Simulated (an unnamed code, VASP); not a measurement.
TaN in VASP and in the unnamed code

INCAR

```
PREC = Accurate ; ENCUT = 520
EDIFF = 1E-6 ; ISMEAR = 0
SIGMA = 0.05 ; LREAL = F
LASPH = T ; NELM = 150
ALGO = Normal ; ISIF = 2
LWAVE = F ; LCHARG = F
LMAXMIX = 4 ; LDAU = T
LDAUTYPE = 2 ; LDAUL = 2 -1
LDAUU = 7 0 ; LDAUJ = 0 0
LDAUPRINT = 1 ; GGA = CA
NBANDS = 24
```

Contents of KPOINTS:

```
regular mesh
0
Gamma
  7 7 7
```

POSCAR

```
TaN
1.0
    0.0000000000      2.1790013100      2.1790013100
    4.3580026200      2.1790013100      2.1790013100
    4.3580026200      4.3580026200      0.0000000000
Ta N
2 2
Direct
    0.5000000000      0.5000000000      0.0000000000
    0.5000000000      0.5000000000      0.5000000000
    0.0000000000      0.0000000000      0.0000000000
    0.0000000000      0.0000000000      0.5000000000
```

Input for the unnamed code:

```yaml
crystal:
  lattice:
    - [0.0, 2.17900131, 2.17900131]
    - [4.35800262, 2.17900131, 2.17900131]
    - [4.35800262, 4.35800262, 0.0]
  atoms:
    - { symbol: Ta, position: [0.5, 0.5, 0.0] }
    - { symbol: "N", position: [0.0, 0.0, 0.0] }
    - { symbol: Ta, position: [0.5, 0.5, 0.5] }
    - { symbol: "N", position: [0.0, 0.0, 0.5] }
basis:
  ecutwfc: 420
  ecutrho_ratio: 4
kpoints:
  mp_grid: { grid: [7, 7, 7] }
hamiltonian:
  xc: lda
  hubbard:
    sites: [{ site: 0, l: d, u_eff: 7.0 }, { site: 2, l: d, u_eff: 7.0 }]
scf:
  occupations: { method: gaussian, width: 0.05 }
  lower_state_search: "off"
  max_iter: 150
output:
  forces: true
  stress: true
  eigenvalues: true
  populations: true
  hubbard: { sites: [{ site: 0, l: d }, { site: 2, l: d }] }
```

Alike in both runs: task single point; functional LDA; k mesh 7 × 7 × 7; occupations gaussian, width 0.05 eV; no spin polarisation; Hubbard terms Ta d U = 7.0 eV.

|  | VASP | unnamed code |
| --- | --- | --- |
| version | VASP 6.6.1 | unnamed code |
| potentials or method | VASP PAW LDA potentials, release 64 (Ta_pv, N) | scalar-relativistic, plane waves, PAW |
| plane-wave cutoff (eV) | 520 | 420 |
| valence electrons in the cell | 32 | 36 |

```csv
,VASP,unnamed code,unnamed code less VASP
gap on the k mesh at the Fermi level (eV),none,none,-
pressure (GPa),22.8,4.2,-18.55
```

The programs project onto different local orbitals, so the same U acts differently. A gap of «none» marks a metal or a gap that the smearing closes. The two sets of potentials don't hold the same shells in valence. The unnamed code warned: «filled_band_counts_differ_across_k_points».

Caveats: the run breaks the cell's symmetry a little (VASP); U without spin polarisation on a metal has little footing. Spin-orbit coupling is left out, which matters for the levels of Ta.

Cost of the runs:

- unnamed code: 1.4 s of wall time on 2 threads of an AMD EPYC 9R45 (Zen 5), started by `dft run input.yaml --threads 2 --pin off --max-ram 3072MiB --backend cpu --events-out ev --progress --plain --runs-dir out`.

Each time is that of a single run on a host shared with other jobs, which can slow it. A run may also have computed things that aren't shown. The unnamed code was a development build. These times show the scale of the cost.
